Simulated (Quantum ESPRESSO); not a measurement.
Pd4Au3, a slab with vacuum:

```
CELL_PARAMETERS angstrom
2.85245 0.00000 0.00000
-1.42623 2.47030 0.00000
0.00000 0.00000 28.83559
ATOMIC_POSITIONS crystal
Pd 0.33333 0.66667 0.26010
Au 0.66667 0.33333 0.34006
Pd 0.00000 0.00000 0.42003
Au 0.33333 0.66667 0.50000
Pd 0.66667 0.33333 0.57997
Au 0.00000 0.00000 0.65994
Pd 0.33333 0.66667 0.73990
```

A sound run:

| Property | Result |
| --- | --- |
| Program | Quantum ESPRESSO 7.5 |
| Task | work function |
| Functional | PBE |
| Potentials or basis | unnamed-code NC SR PBE |
| Cutoff | 1116 eV |
| Density cutoff | 4463 eV |
| k mesh | 9 × 9 × 1 |
| Occupations | fermi-dirac, width 0.05 eV |
| Spin | no spin polarisation |

It gives largest force 0.096 eV/Å; band gap on the k mesh none (metal or under the smearing width).

Q: What do these careless settings give instead: cutoff 340 eV in place of 1116 eV; density cutoff 1361 eV in place of 4463 eV?

A: Largest force 0.744 eV/Å; band gap on the k mesh none (metal or under the smearing width). The run converged, but these numbers show the error of the settings and aren't properties of the slab.

Of two timed runs behind this, the shorter needed 50 s of wall time and the longer 4.4 min, on 2 MPI ranks of Arm Neoverse V2. The hosts were shared with other jobs.
